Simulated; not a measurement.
# ZrSe2 (P-3m1): settings compared

Aim: see how the results for ZrSe2 move with the level of theory and the settings. Levels: r2SCAN+U, exchange-only PBE. Tasks: band structure, single point, equation of state.

Everything below comes from runs of the program. Logs are shortened: lines on timing, memory, paths and dates and some standing lists are left out, and cuts for length are marked.

**What was measured.**

“Stress-Tuned Optical Transitions in Layered 1T-MX2 (M= Hf, Zr, Sn; X= S, Se) Crystals”, 2022, arxiv:2210.12074 quotes, for a bulk crystal of ZrSe2: band gap 1.2 eV (indirect).

The runs below are set against these values where they give the same quantity.

## 1. Starting point

It takes space group P-3m1 (No. 164, trigonal). Conventional cell: a = 3.798 Å, b = 3.798 Å, c = 6.192 Å, α = 90.00°, β = 90.00°, γ = 120.00°. Zr (site symmetry -3m) is surrounded by 6 Se at 2.68 Å. Se (site symmetry 3m) is surrounded by 3 Zr at 2.68 Å.

## 2. Band structure, r2SCAN+U

Input file input.yaml:

```yaml
crystal:
  lattice:
    - [3.798, 0.0, 0.0]
    - [-1.899, 3.2891644836, 0.0]
    - [0.0, 0.0, 6.192]
  atoms:
    - { symbol: Zr, position: [0.0, 0.0, 0.0] }
    - { symbol: Se, position: [0.6666666667, 0.3333333333, 0.75] }
    - { symbol: Se, position: [0.3333333333, 0.6666666667, 0.25] }
hamiltonian:
  xc: r2scan
  pseudopotentials: { kind: paw }
  hubbard: { sites: [{ species: Zr, l: d, u_eff: 6.2 }] }
kpoints:
  mp_grid: { grid: [8, 8, 5] }
  band_path:
    path:
      - [[0.0, 0.0, 0.0], [0.5, 0.0, 0.0], [0.3333333333, 0.3333333333, 0.0], [0.0, 0.0, 0.0], [0.0, 0.0, 0.5], [0.5, 0.0, 0.5], [0.3333333333, 0.3333333333, 0.5], [0.0, 0.0, 0.5]]
      - [[0.5, 0.0, 0.5], [0.5, 0.0, 0.0]]
      - [[0.3333333333, 0.3333333333, 0.0], [0.3333333333, 0.3333333333, 0.5]]
    npoints: 14
scf:
  occupations: { method: fermi_dirac, width: 0.05 }
  n_extra_bands: 7
output:
  forces: true
  stress: true
  eigenvalues: true
  fatbands: true
  write_density: true
  write_potential: true
  elf: true
  volumetric_format: npy
```

Potentials or basis: built-in PAW.

Command:

```sh
$ dft run input.yaml --threads 2 --pin off --max-ram 5120MiB --backend cpu --events-out ev --progress --plain --runs-dir out
```

Output:

```text
Warning: RAYON_NUM_THREADS=2 ignored (pool sized by the plan → 2); use --threads N
Zr: projections on atomic orbitals take those of the free atom [Ar 3d10] 4s2 4p6 4d2 5s2, of charge +0.00 (hamiltonian.pseudopotentials.projection_atoms); the dataset's partial waves leave at most 4.4e-6 of an orbital's norm unspanned inside its sphere
Se: projections on atomic orbitals take those of the free atom [Ar] 3d10 4s2 4p4, of charge +0.00 (hamiltonian.pseudopotentials.projection_atoms); the dataset's partial waves leave at most 2.3e-6 of an orbital's norm unspanned inside its sphere
scf.n_extra_bands = 7 over 22 filled bands (N_el = 44.0): the run solves 29 bands
Engine: dft, x86_64-unknown-linux-gnu
Pseudopotentials: kind: paw
Pseudopotential: Zr, paw, valence charge 12, recommended cutoff 500 eV (meta_gga), Zr.paw
Pseudopotential: Se, paw, valence charge 16, recommended cutoff 500 eV (meta_gga), Se.paw
Functional definition: r2SCAN
  parameter k0 = 0.174
  parameter k1 = 0.065
  parameter a1 = 4.9479
  exchange = r2scan_x(k0 = k0, k1 = k1, a1 = a1)
  correlation = r2scan_c
Crystal: 3 atoms, lattice volume = 77.352 Å³
Basis set: ecut = 500 eV, 1967 PW (Γ), exchange–correlation on 120×120×192 points (64 copies of the dense FFT grid, shifted against one another)
Bands: 29, of which v1, the nominal top of the filled ones, is band 22 counted from 1 (21 counted from 0)
Symmetry: 12 space group operations
Space group: P-3m1 (ITA 164), of the structure as read, at distance tolerance 4.3e-5 Å
k-points: 40 of 320
Non-local potential: Zr, projectors of the file, l = 0: 3, l = 1: 2, l = 2: 2, l = 3: 2
Non-local potential: Se, projectors of the file, l = 0: 2, l = 1: 2, l = 2: 3, l = 3: 1
PAW form: soft (Blöchl's): semilocal exchange-correlation on the pseudo side does not see the compensation charge
PAW frozen core: Zr, regenerated for the run's functional (the file was generated under x = pbe(κ = 0.804, μ = 0.2195149727645171), c = pbe(β = 0.06672455060314922))
PAW frozen core: Se, regenerated for the run's functional (the file was generated under x = pbe(κ = 0.804, μ = 0.2195149727645171), c = pbe(β = 0.06672455060314922))
PAW one-centre angular grid: Zr, 590 points (default); XC on 160 Gauss nodes
PAW one-centre angular grid: Se, 590 points (default); XC on 160 Gauss nodes
Initial density: superposition of atomic densities (chi_scale 0.1, normalization cell, long waves of neutral atoms under a Hubbard term (reshape's long-wave potential 0.07 eV rms, cloud 2.95 Å wide))
Initial wavefunctions: pseudopotential atomic-orbital guess
Functional: x = r2scan, c = r2scan; τ floored in thin density (d = 2e-4 eV/Å³)
SCF iter   1: F=—  HF=-15150.546939 eV  |F-HF|=—  |Δ(HF+E_count)|=         —  Δρ=4.18e-2  dr2=2.76e0  dr2_τ=4.73e-2  ethr=3.10e-3  ⟨swp⟩=6.0  Hψ=4665  notcnv=0
preconditioner: auto → Resta (q_TF=auto, 2.483 Å⁻¹)  ε∞=4.1  [insulator: Δε(μ)=1.007 eV  Ē_g=9.556 eV  σ=0.050 eV  W_gap=1.00  n_scr=22 (ndim 8)  ℏωp=16.9 eV  f_vac=0.030  D(μ)=0.00/eV (n_scr^D=0)  ε∞_Penn≈4.1]
SCF iter   2: F=—  HF=-15150.481671 eV  |F-HF|=—  |Δ(HF+E_count)|=   6.53e-2  Δρ=2.46e-2  dr2=5.28e-1  dr2_τ=7.18e-3  ethr=3.10e-3  ⟨swp⟩=2.0  Hψ=1735  notcnv=0  defer=65
SCF iter   3: F=—  HF=-15150.631072 eV  |F-HF|=—  |Δ(HF+E_count)|=   1.49e-1  Δρ=8.25e-3  dr2=5.01e-2  dr2_τ=7.75e-3  ethr=1.20e-3  ⟨swp⟩=2.1  Hψ=1626  notcnv=0  defer=65
SCF iter   4: F=—  HF=-15150.662923 eV  |F-HF|=—  |Δ(HF+E_count)|=   3.19e-2  Δρ=2.04e-3  dr2=3.29e-3  dr2_τ=3.96e-4  ethr=1.14e-4  ⟨swp⟩=3.0  Hψ=2375  notcnv=0  defer=70
SCF iter   5: F=—  HF=-15150.663477 eV  |F-HF|=—  |Δ(HF+E_count)|=   5.54e-4  Δρ=6.77e-4  dr2=3.19e-4  dr2_τ=4.05e-5  ethr=7.48e-6  ⟨swp⟩=2.0  Hψ=2240  notcnv=0  defer=71
SCF iter   6: F=—  HF=-15150.663255 eV  |F-HF|=—  |Δ(HF+E_count)|=   2.22e-4  Δρ=3.40e-4  dr2=1.13e-4  dr2_τ=5.43e-6  ethr=7.25e-7  ⟨swp⟩=2.0  Hψ=1928  notcnv=0  defer=71
SCF iter   7: F=—  HF=-15150.663282 eV  |F-HF|=—  |Δ(HF+E_count)|=   2.66e-5  Δρ=5.77e-5  dr2=3.91e-6  dr2_τ=7.95e-8  ethr=2.57e-7  ⟨swp⟩=2.0  Hψ=1399  notcnv=0  defer=71
SCF iter   8: F=—  HF=-15150.663283 eV  |F-HF|=—  |Δ(HF+E_count)|=   1.47e-6  Δρ=1.23e-5  dr2=1.24e-7  dr2_τ=3.56e-9  ethr=8.88e-9  ⟨swp⟩=2.0  Hψ=1426  notcnv=0  defer=71
SCF iter   9: F=-15150.663283 eV  HF=-15150.663283 eV  |F-HF|=1.43e-9  |Δ(HF+E_count)|=   1.64e-7  Δρ=2.75e-6  dr2=8.76e-9  dr2_τ=1.90e-10  ethr=2.27e-10  ⟨swp⟩=14.6  Hψ=7753  notcnv=0
SCF 1 converged in 9 iterations: F = -15150.663283 eV  dr2 = 8.76e-9
NSCF: frozen V_eff on 129 k-points
SCF converged after 9 iterations
Free energy (F): -15150.663283 eV
Harris-Foulkes:  -15150.663283 eV  (|F-HF|=1.43e-9)
Internal energy: -15150.663283 eV  (E = F + TS)
E sigma→0 (E₀):  -15150.663283 eV
Fermi energy:    9.717429 eV
--- Per-component energies (eV) ---
  E_band       = -926.571563
  E_kinetic    = 572.343048
  E_local      = -5902.727101  (includes V_loc(G=0)·N_el)
  E_nonlocal   = -1116.355950
  E_hartree    = 2791.605754
  E_xc         = -355.420725
  E_vxc        = -426.049288  (∫ρ·V_xc dr)
  E_hubbard    = 4.846277  (on-site DFT+U / exact-exchange correction)
  E_vhub       = 2.623542  (the Hubbard potential's part of the band-sum identity)
  E_paw        = -6817.958474  (= ΣΔE_a)
  E_vpaw       = 337.834250  (= ΣTr[D̂ρ^β])
  E_aug_tail   = -0.000404  (compensation charges beyond the density's cutoff)
  E_vtau       = 22.548359  (kinetic-family band-sum trace: ∫τ·v_τ [+ j·A + Jᵃ·Aᵃ] dr)
  E_ewald      = -4323.301427
  E_core_change = -3.694282  (= ΣΔE_core)
  E_smearing   = -0.000000  (= −TS)
  E_closure    = 0.000000  (closes the sum)
  Σ components = -15150.663283   (vs F -15150.663283, Δ=0.00e0)
--- Forces (eV/Å), atoms counted from 1 ---
  atom   1  Zr    -0.00000000     0.00000000     0.00000000
  atom   2  Se     0.00000000    -0.00000000    -0.56022437
  atom   3  Se     0.00000000     0.00000000     0.56022437
  max |Σ_I F_I| component: 5.26e-31 eV/Å
--- Stress (GPa, compression-positive) ---
        8.321688       0.000000       0.000000
        0.000000       8.321688      -0.000000
        0.000000      -0.000000       5.065523
  P = ⅓ Tr σ = 7.2363 GPa (72.363 kbar)
--- Band table (eV; the first three rows and the last of 40) ---
  k-point 0: bands = ["-43.6479", "-38.6173", "-38.6173", "-38.6168", "-38.6168", "-38.6094", "-38.6094", "-38.6093", "-38.6093", "-38.6068", "-38.6066", "-20.9116", "-20.8133", "-20.8133", "-5.0387", "-3.6651", "4.2528", "5.8463", "5.8463", "8.5729", "8.5729", "8.6805", "11.4445", "11.4445", "11.8694", "13.2970", "13.2970", "14.1219", "14.1359"]
  k-point 1: bands = ["-43.6474", "-38.6174", "-38.6174", "-38.6167", "-38.6167", "-38.6094", "-38.6094", "-38.6093", "-38.6093", "-38.6069", "-38.6065", "-20.9116", "-20.8133", "-20.8133", "-4.9676", "-3.7756", "4.5468", "5.8607", "5.8607", "8.0430", "8.5178", "8.5178", "11.4447", "11.4447", "12.0413", "13.4099", "13.4099", "14.2330", "14.7079"]
  k-point 2: bands = ["-43.6466", "-38.6175", "-38.6175", "-38.6166", "-38.6166", "-38.6094", "-38.6094", "-38.6093", "-38.6093", "-38.6069", "-38.6065", "-20.9118", "-20.8133", "-20.8133", "-4.8156", "-3.9904", "5.2734", "5.8847", "5.8847", "6.9141", "8.4309", "8.4309", "11.4422", "11.4422", "12.1725", "13.6045", "13.6045", "14.4934", "15.8218"]
  k-point 39: bands = ["-43.6374", "-38.6172", "-38.6169", "-38.6167", "-38.6148", "-38.6095", "-38.6094", "-38.6093", "-38.6092", "-38.6064", "-38.6063", "-20.9539", "-20.9045", "-20.8643", "-3.7639", "-3.6404", "4.7374", "5.0493", "5.7010", "6.1309", "6.4953", "6.8947", "11.8839", "12.5925", "12.6580", "13.1775", "13.8929", "15.8724", "16.7971"]
Occupation matrices written to <dir>
```

Wall time 11 s (2 threads of Intel Xeon at 2.60GHz (Ice Lake), shared host); peak memory 0.79 GiB.

Results:

```yaml
Free_energy: -15150.6633 eV
Pressure: 7.2 GPa
Largest_force: 0.560 eV/Å
Band_gap_on_the_k_mesh: 2.11 eV, indirect (least direct gap 2.76 eV)
Band_gap_along_the_path: 2.08 eV, indirect (least direct gap 2.75 eV)
```

Forces in eV/Å, atoms in the order of the input:
```
Zr   0.000  0.000  0.000
Se   0.000  0.000 -0.560
Se   0.000  0.000  0.560
```

Levels at the corners of the path, in eV from the valence-band top:
| point | band 20 | band 21 | band 22 | band 23 | band 24 | band 25 |
| --- | --- | --- | --- | --- | --- | --- |
| Γ | -0.12 | -0.12 | -0.01 | 2.75 | 2.75 | 3.17 |
| M | -2.45 | -2.23 | -1.52 | 2.18 | 3.97 | 4.35 |
| K | -2.25 | -2.25 | -1.90 | 3.50 | 3.83 | 3.83 |
| Γ | -0.12 | -0.12 | -0.01 | 2.75 | 2.75 | 3.17 |
| A | -2.07 | -0.28 | -0.28 | 2.75 | 2.75 | 3.49 |
| L | -2.48 | -1.23 | -1.07 | 2.08 | 3.82 | 4.40 |
| H | -2.48 | -2.10 | -2.10 | 3.59 | 3.77 | 3.77 |
| A | -2.07 | -0.28 | -0.28 | 2.75 | 2.75 | 3.49 |
| L | -2.48 | -1.23 | -1.07 | 2.08 | 3.82 | 4.40 |
| M | -2.45 | -2.23 | -1.52 | 2.18 | 3.97 | 4.35 |
| K | -2.25 | -2.25 | -1.90 | 3.50 | 3.83 | 3.83 |
| H | -2.48 | -2.10 | -2.10 | 3.59 | 3.77 | 3.77 |

Eigenvalues of the final occupation matrices:
```
  site  spin  trace               eigenvalues
site 1     1   1.14  0.11 0.12 0.12 0.40 0.40
```

Caveat: the PAW data sets come from PBE, with cores solved anew for the run's functional, which leaves a small shift of forces and pressure.

[end of part 1 of 2]
